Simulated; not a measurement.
InAg3: equation of state with r2SCAN

InAg3:

```xyz
4
Lattice="4.1440 0.0000 0.0000 0.0000 4.1440 0.0000 0.0000 0.0000 4.1440" Properties=species:S:1:pos:R:3 pbc="T T T"
In    0.0000    0.0000    0.0000
Ag    2.0720    2.0720    0.0000
Ag    2.0720    0.0000    2.0720
Ag    0.0000    2.0720    2.0720
```

```yaml
Program: an electronic-structure code
Task: equation of state
Functional: r2SCAN
Potentials_or_basis: built-in PAW
Cutoff: 500 eV
Density_cutoff: 2000 eV
k_mesh: 7 × 7 × 7
Occupations: fermi-dirac, width 0.05 eV
Spin: no spin polarisation
```

```yaml
Equilibrium_volume: 18.33 Å³/atom
Bulk_modulus: 92 GPa
Pressure_derivative_of_the_bulk_modulus: 5.9
```

Energy against volume, from the lowest point:
```csv
volume (Å³/atom),energy (meV/atom)
16.723,49.51
17.079,28.36
17.435,13.57
17.791,4.36
18.147,0.04
18.503,0.00
18.858,3.68
```

All runs of the series together: 25 s on 2 threads of Arm Neoverse V2, on a shared host.

Caveat: the PAW data sets were made with another functional, which shifts forces and pressure a little. Zero-point motion and thermal expansion aren't in these numbers.
